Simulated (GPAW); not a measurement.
LiC in GPAW: convergence with k mesh

The system is LiC.

```xyz
4
Lattice="-1.8260 2.4156 2.7172 1.8260 -2.4156 2.7172 1.8260 2.4156 -2.7172" Properties=species:S:1:pos:R:3 pbc="T T T"
C     0.0000    4.2181    0.0000
C     0.0000    0.6131    0.0000
Li    1.8260    0.0000    1.4347
Li    0.0000    2.4156    1.2825
```

| Item | Value |
| --- | --- |
| Program | GPAW 26.7.0 |
| Task | convergence study |
| Functional | PBE |
| Potentials or basis | GPAW PAW data sets (gpaw-data 1.2.1) |
| Cutoff | 800 eV |
| Basis | pw |
| k mesh | 2 × 2 × 2 |
| Occupations | fermi-dirac, width 0.05 eV |
| Spin | no spin polarisation |

These are the settings of the first run; the series varies k mesh, with any setting tied to it.

Hardware: 1 thread of Arm Neoverse V1 (shared host).

```csv
k mesh,"energy less the tightest run, at zero smearing (meV/atom)",pressure (GPa),largest force (eV/Å),gap on the mesh (eV),SCF cycles,CPU time (s),peak memory (GiB)
2 × 2 × 2,38.09,3.78,2.204,3.692,10,6.2,0.16
3 × 3 × 3,2.24,3.19,2.721,3.728,10,8.3,0.16
4 × 4 × 4,0.14,3.15,2.770,3.512,10,15,0.17
5 × 5 × 5,0.02,3.15,2.775,3.606,10,21,0.17
6 × 6 × 6,0.00,3.15,2.775,3.550,10,34,0.2
7 × 7 × 7,0.00,3.15,2.775,3.566,10,46,0.22
8 × 8 × 8,0.00,3.15,2.775,3.512,10,68,0.25
10 × 10 × 10,0.00,3.15,2.775,3.526,10,120,0.34
12 × 12 × 12,0.00,3.15,2.775,3.512,10,190,0.47
```

Against the tightest run, the energy stays within 1 meV/atom from 4 × 4 × 4 on; the pressure stays within 0.1 GPa from 3 × 3 × 3 on; the largest force stays within 0.005 eV/Å from 5 × 5 × 5 on. Not settled before the last step: the gap on the mesh (to 0.01 eV). Meshes of other sizes hit other points, so gaps and Fermi surfaces needn't settle smoothly. The tightest run that finished is the yardstick and may itself not be fully converged.

Caveat, for the tightest run too: forces of over 1 eV/Å show positions far from the minimum, so gaps and moduli don't describe the material at rest.
